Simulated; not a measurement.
NF3 on a (100) slab of AlN (P6_3mc (No. 186)), 6 planes, outer planes AlN (top) and AlN (bottom), 1 a cell of 31.0 Å², relaxed and still whole (its atoms last):

```yaml
crystal:
  lattice:
    - [6.21883, 0.00000, 0.00000]
    - [0.00000, 4.97878, 0.00000]
    - [0.00000, 0.00000, 25.48128]
  atoms:
    - { symbol: Al, position: [0.50000, 0.99844, 0.31396] }
    - { symbol: Al, position: [0.00000, 0.99844, 0.31396] }
    - { symbol: N, position: [0.50000, 0.61656, 0.31396] }
    - { symbol: N, position: [0.00000, 0.61656, 0.31396] }
    - { symbol: Al, position: [0.75000, 0.49844, 0.34918] }
    - { symbol: Al, position: [0.25000, 0.49844, 0.34918] }
    - { symbol: N, position: [0.75000, 0.11656, 0.34918] }
    - { symbol: N, position: [0.25000, 0.11656, 0.34918] }
    - { symbol: Al, position: [0.75000, 0.99844, 0.41963] }
    - { symbol: Al, position: [0.25000, 0.99844, 0.41963] }
    - { symbol: N, position: [0.75000, 0.61656, 0.41963] }
    - { symbol: N, position: [0.25000, 0.61656, 0.41963] }
    - { symbol: Al, position: [0.00047, 0.49681, 0.45308] }
    - { symbol: Al, position: [0.49946, 0.49685, 0.45309] }
    - { symbol: N, position: [0.99982, 0.11634, 0.45380] }
    - { symbol: N, position: [0.50015, 0.11638, 0.45381] }
    - { symbol: Al, position: [0.00049, 0.00427, 0.52764] }
    - { symbol: Al, position: [0.49928, 0.00438, 0.52768] }
    - { symbol: N, position: [0.00051, 0.62219, 0.52537] }
    - { symbol: N, position: [0.49908, 0.62223, 0.52543] }
    - { symbol: Al, position: [0.24988, 0.47472, 0.55193] }
    - { symbol: Al, position: [0.74980, 0.47226, 0.54940] }
    - { symbol: N, position: [0.24980, 0.11949, 0.55859] }
    - { symbol: N, position: [0.74989, 0.11965, 0.55886] }
    - { symbol: F, position: [0.25003, 0.40441, 0.67625] }
    - { symbol: N, position: [0.25045, 0.61950, 0.64157] }
    - { symbol: F, position: [0.07561, 0.76834, 0.65816] }
    - { symbol: F, position: [0.42553, 0.76765, 0.65824] }
```

All numbers below come from DFT PBE+D3(BJ), scalar-relativistic, plane waves, PAW. Cutoff 420 eV; k points 3×3×1 on the computed 28-atom cell (Γ-centred); Gaussian smearing, width 0.05 eV; no spin polarisation. A dipole correction removes the field between periodic images along c.

It binds with 0.37 eV a molecule against the clean slab and the free molecule (no zero-point or thermal terms); its shortest contact is N–Al 2.40 Å. Take first-order desorption with no barrier to adsorption, no reaction on the face and an assumed prefactor of 10^13 s⁻¹.

(1) How long does a molecule stay at 573 K?

(2) Where does its peak lie in a desorption experiment heated at 2 K/s?

(3) Is this physisorption or chemisorption?

The clean reference is an ideal cut relaxed in this small cell. Real faces with dangling bonds reconstruct or are passivated, and a lower clean face would weaken the binding, shorten τ and lower T_p.

## Answers

(1) τ = ν⁻¹·exp(E/k_BT) with k_BT = 0.0494 eV: E/k_BT = 7.5, so τ ≈ 2×10^-10 s. At about one hit a site a second (10⁻⁶ mbar) the coverage is near τ × 1 s⁻¹, so a layer needs more than atmospheric pressure.

(2) The peak obeys E/(k_B·T_p²) = (ν/β)·exp(−E/k_BT_p). Solving gives T_p ≈ 140 K (E/k_BT_p = 30.8). An error of 0.1 eV in E moves it by about 38 K, and larger molecules have larger prefactors, which lowers it.

(3) The tightest contact, N–Al 2.40 Å, is 1.25 times the sum of covalent radii, and deformation and lateral interaction add up to +0.01 eV; about 0.06 e cross the plane between them. It lies between the two: closer or more distorted than a van der Waals contact, longer than a covalent bond.

Wall times, where recorded: PBE+D3(BJ) single point (3 runs, 4 to 28 atoms), 0.82 to 4.8 s each on 4 threads; PBE+D3(BJ) cell relaxation (4 atoms), 12 s on 2 threads; PBE+D3(BJ) relaxation (4 runs, 4 to 28 atoms), 12 s to 1.7 min each on 2 to 4 threads. They ran on various AMD EPYC, Arm Neoverse and Intel Xeon processors. Launch command of the longest: `dft run input.yaml --threads 2 --pin off --max-ram 6144MiB --backend cpu --events-out ev --progress --plain --runs-dir out`. Each time covers all that its run computed. The hosts were shared, and the program was a development build.
